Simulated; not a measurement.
Computed with an electronic-structure code, DFT PBE, scalar-relativistic, plane waves, PAW. All cells share a 420 eV cutoff and Γ-centred k meshes spaced at most about 0.3 Å⁻¹ (about 0.25 or finer for metals, 2π included). No spin polarisation in the final relaxations.

All energies are static (0 K, no zero-point motion). Lower structures may exist.

**Question.** Order these relaxed structures of InGaAs2 by energy, lowest first, with the energy over the lowest of them.
A.

```xyz
4
Lattice="3.7693 0.0000 0.0000 -1.8847 3.2643 0.0000 0.0000 0.0000 8.6681" Properties=species:S:1:pos:R:3 pbc="T T T"
In    0.0000    0.0000    1.2557
Ga    1.8847    1.0881    7.7464
As    0.0000    0.0000    6.5710
As    0.0000    0.0000    4.1696
```

B.

```xyz
4
Lattice="5.6342 0.0000 0.0000 0.0000 5.6342 0.0000 0.0000 0.0000 2.8068" Properties=species:S:1:pos:R:3 pbc="T T T"
In    2.8171    2.8171    1.4034
Ga    0.0000    0.0000    1.4034
As    2.8171    0.0000    1.4034
As    0.0000    2.8171    1.4034
```

C.

```xyz
4
Lattice="5.3820 0.0000 0.0000 0.0000 5.3820 0.0000 0.0000 0.0000 2.9900" Properties=species:S:1:pos:R:3 pbc="T T T"
In    2.6910    2.6910    1.4950
Ga    0.0000    0.0000    0.0000
As    0.0000    2.6910    0.0000
As    2.6910    0.0000    0.0000
```

D.

```xyz
4
Lattice="4.2087 0.0000 0.0000 0.0000 4.2087 0.0000 0.0000 0.0000 6.0004" Properties=species:S:1:pos:R:3 pbc="T T T"
In    0.0000    0.0000    3.0002
Ga    2.1044    2.1044    0.0000
As    2.1044    0.0000    4.6159
As    0.0000    2.1044    1.3845
```

**Answer.** D (0 meV/atom), B (382 meV/atom), C (408 meV/atom), A (534 meV/atom). Forms: D In and Ga ordered on zinc blende sites, P-4m2; B P4/mmm; C P4/mmm; A P3m1. Counting As atoms around Ga and In (those within 1.25 times the shortest such distance or 1.15 times the sum of covalent radii, 1.27 where that leaves under three; a plus sign parts nearer from farther groups): D has In 4, Ga 4; B has In 4, Ga 4; C has In 8, Ga 4; A has In 1+1, Ga 3. A holds As–As pairs (shortest 2.40 Å) (bonds between like non-metal atoms; other contacts aren't counted).

The P-4m2 cell at 26.6 Å³/atom was relaxed from a Materials Project cell. Cells relaxed within their symmetry can be saddle points. Some structure types and database cells were kept out of the candidates from the start, so a known form may be missing.

Timing: 4 of the runs behind this (PBE cell relaxation; inputs of 4 atoms) took 4.1 to 24 min of wall time each, on one thread of Intel Xeon Platinum 8259CL (Skylake/Cascade Lake). Launch command: `dft run input.yaml --threads 1 --pin off --max-ram 2560MiB --backend cpu --events-out ev --progress --plain --runs-dir out`. The hosts were shared, so the times are rough. The program was a development build.
